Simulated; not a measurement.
# Straining NbRu

These are results of an electronic-structure code, DFT PBE, scalar-relativistic, plane waves, PAW, not measurements. (420 eV cutoff, 14×14×14 k-mesh, Gaussian smearing of 0.10 eV, no spin polarisation)

Starting point, cell and atoms relaxed:

```xyz
2
Lattice="3.1733 0.0000 0.0000 0.0000 3.1733 0.0000 0.0000 0.0000 3.1733" Properties=species:S:1:pos:R:3 pbc="T T T"
Nb    0.0000    0.0000    0.0000
Ru    1.5867    1.5867    1.5867
```

Deformation: all cell vectors scaled alike, the atoms relaxed, all within the symmetry that the strain leaves. Energies are extrapolated to zero smearing. Stress is positive in compression, on the Cartesian axes of the cell above.

Strains computed: -6.0, -4.0, -2.0, +2.0, +4.0, +6.0 %.

Problem. At which strain does the energy stand 44.2 meV/atom over the relaxed crystal with σxx = 16.10, σyy = 16.10, σzz = 16.10 GPa?

Solution. -2.0 %.

Timing: 7 of the runs behind this (PBE single point; inputs of 2 atoms) took 3.5 to 4.6 s of wall time each (median 4.4 s), on one thread (processor not recorded). The program was a development build.
